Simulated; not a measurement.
Runs of the program on MoS2. It takes space group R-3m (No. 166, trigonal). Conventional cell: a = 3.171 Å, b = 3.171 Å, c = 18.345 Å, α = 90.00°, β = 90.00°, γ = 120.00°. Around Mo (site symmetry -3m) lie 6 S at 2.39 Å. S (site symmetry 3m) has 3 Mo at 2.39 Å as nearest neighbours. Measurements of this composition are mostly on another form, of space group No. 194.

```tsv
task	level	potentials or basis	U	k mesh	cutoff (eV)	smearing	basis error allowed	mesh quality	gap on the mesh (eV)	pressure (GPa)	largest force (eV/Å)
band structure	PBEsol	all-electron LAPW, scalar-relativistic	-	10 × 10 × 10	246	fermi-dirac 0.05 eV	0.002 eV/atom	not flagged	-	2.9	0.76
density of states	PBEsol+U	all-electron LAPW, scalar-relativistic	Mo d U = 2 eV	10 × 10 × 10	246	fermi-dirac 0.05 eV	0.002 eV/atom	not flagged	none	2.8	0.74
band structure	LDA	all-electron LAPW, scalar-relativistic	-	10 × 10 × 10	246	fermi-dirac 0.05 eV	0.002 eV/atom	not flagged	-	(a)	0.58
single point	PBEsol	all-electron LAPW, scalar-relativistic	-	10 × 10 × 10	267	fermi-dirac 0.05 eV	0.001 eV/atom	not flagged	none	2.9	0.76
phonons	PBEsol	all-electron LAPW, scalar-relativistic	-	10 × 10 × 10	263	fermi-dirac 0.05 eV	0.002 eV/atom	not flagged	none	-	0.76
density of states	PBEsol	all-electron PAW datasets made for the crystal	-	10 × 10 × 10	300	fermi-dirac 0.05 eV	-	not flagged	none	2.9	0.76
density of states	PBEsol+U	all-electron LAPW, scalar-relativistic	Mo d U = 6 eV	10 × 10 × 10	246	fermi-dirac 0.05 eV	0.002 eV/atom	not flagged	none	2.8	0.72
single point	PBEsol	all-electron LAPW, scalar-relativistic	-	6 × 6 × 6	246	fermi-dirac 0.03 eV	0.002 eV/atom	coarse	none	2.9	0.70
band structure	r2SCAN	all-electron LAPW, scalar-relativistic	-	10 × 10 × 10	246	fermi-dirac 0.05 eV	0.002 eV/atom	not flagged	-	(b)	0.80
density of states	PBEsol+U	all-electron LAPW, scalar-relativistic	Mo d U = 4 eV	10 × 10 × 10	246	fermi-dirac 0.05 eV	0.002 eV/atom	not flagged	none	2.7	0.72
```

Alike in all rows: no spin polarisation; cell as given.

Q: Fill in the values left out.

A: (a) 0.1; (b) 7.0.

Caveats: some runs use coarse meshes; the cell's inner coordinates are idealised or old, which leaves forces on the atoms; U is the effective U less J, on atomic orbitals that reach past the spheres (some runs); U without spin polarisation on a metal has little footing (some runs); a metal's response needs a denser mesh (some runs); the program warned that the printed levels may be off, so bands, gaps and densities of states are rough (some runs); the k mesh is thin for a metal, which can move the energy by tens of meV per atom (some runs).

A k mesh can miss the band edges, and the runs leave out spin-orbit coupling on Mo.

A gap of «none» marks a metal or a gap under the smearing width.

Not every run made on this cell is shown here.

Run times: 10 timed runs behind this took 5.7 s to 3.5 min of wall time each (median 19 s), on 2 threads of various Arm Neoverse and Intel Xeon processors. For example: LDA band structure (3 atoms), 11 s; PBEsol band structure (3 atoms), 11 s; r2SCAN band structure (3 atoms), 13 s; PBEsol single point (2 runs, 3 atoms), 5.7 to 26 s each; PBEsol phonon run, 3.5 min. Launch command: `dft run input.yaml --threads 2 --pin off --max-ram 8192MiB --backend cpu --events-out ev --progress --plain --runs-dir out`. The times give a sense of scale, and aren't a controlled comparison. The hosts were shared, so the times are rough. The program was a development build.
